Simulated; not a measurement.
# Does K2PdBr4 in P4/mmm form from KBr and PdBr2?

Plane-wave DFT with scalar-relativistic PAW potentials, cutoff 420 eV, Γ-centred meshes chosen by cell and gap, Gaussian smearing with energies taken to zero width. Every cell was relaxed (cell and atoms) in a run of its own, within the symmetry of its start. Functional: PBEsol.

The ternary relaxed to P4/mmm, 7 atoms in the computed cell, a = 7.342 Å, c = 4.296 Å; sites (symmetry × multiplicity) K mmm. × 2, Pd 4/mmm × 1, Br m.2m × 4.

Total energies hold large constants for each element; a whole number of eV per atom of each element is taken off below, which cancels in a balanced reaction.

| compound | lowest structure computed | structures tried | V (Å³/atom) | gap on mesh (eV) | E (eV per formula unit, common shift removed) |
| --- | --- | --- | --- | --- | --- |
| K2PdBr4 | P4/mmm | 1 | 33.08 | 1.18 | -9.7199 |
| KBr | Fm-3m | 2 | 35.12 | 4.34 | -3.9842 |
| PdBr2 | C2/c | 1 | 27.96 | 0.64 | -1.4827 |

Problem. Balance the reaction and work out its energy at 0 K.

Solution. The balance is 2 KBr + PdBr2 → K2PdBr4. ΔE = -0.269 eV per formula unit, -38 meV/atom, and the volume changes by 3.2 %. The ternary lies below these binaries, so it can form from them; whether it is stable also hangs on other ternaries and on other oxidation states, which this balance leaves out. Against the elements it is bound by 1.16 eV/atom, 30 times the size of this reaction energy: most of the binding is already in the binaries, and stability is decided by the small rest. A lower form of a binary that wasn't tried would raise the value, and a lower form of the ternary would lower it.

Each cell of PdBr2 holds chains, and where no dispersion correction was added their binding is poorly described.

Cost: 6 timed runs behind this took 1.4 s to 3.9 min of wall time each (median 6 s), on 1 to 4 threads of Arm Neoverse V2 (where recorded). Launch command of the longest: `dft run input.yaml --threads 1 --pin off --max-ram 2560MiB --backend cpu --events-out ev --progress --plain --runs-dir out`. Some hosts were shared with other jobs. The program was a development build.
